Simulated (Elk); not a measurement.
Crystal: CaO.

```
CELL_PARAMETERS angstrom
0.00000 2.40356 2.40356
2.40356 0.00000 2.40356
2.40356 2.40356 0.00000
ATOMIC_POSITIONS crystal
Ca 0.00000 0.00000 0.00000
O 0.50000 0.50000 0.50000
```

The cell is a database's computed one.

Base run:

- Program: Elk 11.2.3 (patched build)
- Functional: PBEsol
- Potentials or basis: APW+lo converged
- rgkmax: 10
- k mesh: 8 × 8 × 8
- Occupations: fermi-dirac, width 0.05 eV
- Spin: no spin polarisation

Its results: band gap on the k mesh 3.55 eV, indirect (least direct gap 3.93 eV).

Question: The run is repeated on the same cell with these changes: functional from PBEsol to PBE. What comes out?

Answer: Band gap on the k mesh 3.65 eV, indirect (least direct gap 4.03 eV).

Not every run made on this cell is shown here.

Wall time of the runs with 2 atoms in the input: PBEsol band structure, 38 s; PBE band structure, 40 s. They ran on 2 threads of Arm Neoverse V1. The times give a sense of scale, and aren't a controlled comparison. The hosts were shared with other jobs.
